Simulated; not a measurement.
CaZrS3 (Pnma) from a database of computed structures, relaxed with r2SCAN. Space group Pnma (No. 62), orthorhombic; conventional cell a = 7.055 Å, b = 9.622 Å, c = 6.557 Å, 22.25 Å³ an atom. Around Ca lie 6 S at 2.82–3.01 Å; around Zr lie 6 S at 2.55–2.57 Å; around S lie 2 Zr at 2.55–2.57 Å and 2 Ca at 2.86–3.01 Å; around S lie 2 Zr at 2.55 Å and 2 Ca at 2.82–2.83 Å.

```
Ca Zr S
1.0
     7.05484    0.00000    0.00000
     0.00000    9.62218    0.00000
     0.00000    0.00000    6.55669
Ca Zr S
4 4 12
Cartesian
  0.6498 2.4055 0.2151
  2.8776 7.2166 3.4935
  4.1772 2.4055 3.0632
  6.4050 7.2166 6.3416
  0.0000 0.0000 3.2783
  3.5274 0.0000 0.0000
  3.5274 4.8111 0.0000
  0.0000 4.8111 3.2783
  1.3436 5.4235 5.3561
  2.1838 4.1987 2.0777
  4.8711 9.0098 4.4790
  5.7112 0.6124 1.2006
  5.7112 4.1987 1.2006
  4.8711 5.4235 4.4790
  2.1838 0.6124 2.0777
  1.3436 9.0098 5.3561
  6.8077 2.4055 4.0990
  3.7746 7.2166 0.8206
  3.2803 2.4055 5.7361
  0.2472 7.2166 2.4577
```

The questions ask for values computed with an electronic-structure code on this geometry. Calculated for a static, non-magnetic cell.

(1) Is there a gap with PBE, and of what kind?

(2) How does the gap change from PBE to PBE+SOC (4×4×4)?

(3) What does r2SCAN give for the gap (4×4×4 mesh)?

(4) How strongly does the crystal screen a field with clamped ions (r2SCAN)?

Answers

(1) The PBE gap is direct at Γ: 1.23 eV.

(2) The PBE+SOC gap is direct at Γ: 1.21 eV. The gap differs by -0.02 eV from PBE's.

(3) With r2SCAN the gap is 1.55 eV and direct, at Γ. The gap differs by +0.32 eV from PBE's.

(4) The electronic dielectric tensor ε∞ is 8.48, 8.26 and 7.83 along x, y and z. Born charges, averaged over directions: Ca +2.45, Zr +6.88, S -3.12 to -3.09 e. The program notes that the ground state's band table doesn't vouch for all the bands that the response reads.

Only the levels marked +SOC include spin-orbit coupling.

Run times: 6 timed runs behind this (inputs of 20 atoms) needed 14 s to 3.2 min of wall time each (median 22 s), on one NVIDIA H100 GPU, with 2 threads of AMD EPYC 7R13 (Zen 3). Among them: PBE band structure, 14 s; PBE relaxation, 18 s; r2SCAN single point, 25 s; r2SCAN relaxation, 26 s. This isn't a like-for-like benchmark. The hosts were shared, so the times are rough. The program was a development build.
